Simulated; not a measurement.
LaTe:

```
La Te
1.0
     0.00000    3.21800    3.21800
     3.21800    0.00000    3.21800
     3.21800    3.21800    0.00000
La Te
1 1
Direct
  0.00000 0.00000 0.00000
  0.50000 0.50000 0.50000
```

Base run:

| Item | Value |
| --- | --- |
| Program | unnamed code |
| Functional | RPBE |
| Potentials or basis | built-in PAW |
| Cutoff | 420 eV (not typed: the program's choice for these potentials) |
| k mesh | 7 × 7 × 7 |
| Occupations | fermi-dirac, width 0.05 eV |
| Spin | no spin polarisation |

Its results: band gap on the k mesh none (metal or under the smearing width); pressure 2.9 GPa.

The run is repeated on the same cell with these changes: functional from RPBE to r2SCAN; cutoff from 420 eV (not typed: the program's choice for these potentials) to 500 eV (not typed: the program's choice for these potentials). What comes out?

Band gap on the k mesh none (metal or under the smearing width); pressure 1.7 GPa.

Caveats: spin-orbit coupling is left out, which moves the levels of the heavy elements; the PAW data sets come from PBE, with cores solved anew for the run's functional, which leaves a small shift of forces and pressure; the magnetic or orbital state may not be the lowest (some runs).

Wall-clock times with 2 atoms in the input: RPBE band structure, 2.2 s; r2SCAN band structure, 7 s. They ran on 2 threads of Arm Neoverse V2. Launch command: `dft run input.yaml --threads 2 --pin off --max-ram 5632MiB --backend cpu --events-out ev --progress --plain --runs-dir out`. This isn't a like-for-like benchmark. The hosts were shared, and the program was a development build.
